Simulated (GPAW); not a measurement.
Runs of GPAW 26.7.0 on In. All rows change the cell; the cell of one of them follows. The cell holds a slab with vacuum, 3 atoms: a = 3.335 Å, b = 3.335 Å, c = 20.509 Å, α = 90.00°, β = 90.00°, γ = 120.00°. 

```tsv
task	level	potentials or basis	cell	cutoff (eV)	optimizer	fmax	max steps	band path	band points	grid spacing	gap on the mesh (eV)	largest force (eV/Å)	work function (eV)
relaxation of the atoms	r2SCAN+D4	GPAW PAW data sets (gpaw-data 1.2.1), pw	atoms relaxed from: the (0 0 1) slab of In, cut from the database cell, not relaxed	450	LBFGS	0.01 eV/Å	60	-	-	-	none	0.03	(a)
single point	PBE	GPAW PAW data sets (gpaw-data 1.2.1), pw	the (0 0 1) slab of In, cut from the database cell, not relaxed	450	-	-	-	-	-	-	none	0.04	(b)
band structure	PBE	GPAW PAW data sets (gpaw-data 1.2.1), lcao:dzp	the (0 0 1) slab of In, cut from the database cell, not relaxed	-	-	-	-	GMKG	80	0.16 Å	-	0.08	-
density of states	PBE	GPAW PAW data sets (gpaw-data 1.2.1), fd	the (0 0 1) slab of In, cut from the database cell, not relaxed	-	-	-	-	-	-	0.16 Å	none	0.06	-
```

Alike in all rows: no spin polarisation; k mesh 9 × 9 × 1; smearing fermi-dirac 0.05 eV.

Q: Fill in the values left out.

A: (a) 4.04; (b) 3.88.

Caveats: the real-space grid adds noise to forces (some runs); the cutoff is short for stress and forces, so pressures can be off by a GPa or more (some runs); the real-space grid changes only in steps as the cell moves (some runs); the PAW data sets were made with another functional, which shifts forces and pressure a little (some runs); the basis of atomic orbitals isn't converged, which shifts pressures, moduli and gaps (some runs).

A k mesh can miss the band edges, and the runs leave out spin-orbit coupling on In.

A gap of «none» marks a metal or a gap under the smearing width.

Not every run made on this cell is shown here.

Time and hardware: 4 timed runs behind this (inputs of 3 atoms) took 20 s to 15 min of wall time each, on one thread of Arm Neoverse V1 or Intel Xeon 6975P-C (Granite Rapids). Among them: PBE single point, 20 s; PBE band structure, 2.2 min; r2SCAN+D4 relaxation, 9.1 min. This isn't a like-for-like benchmark. The hosts were shared, so the times are rough.
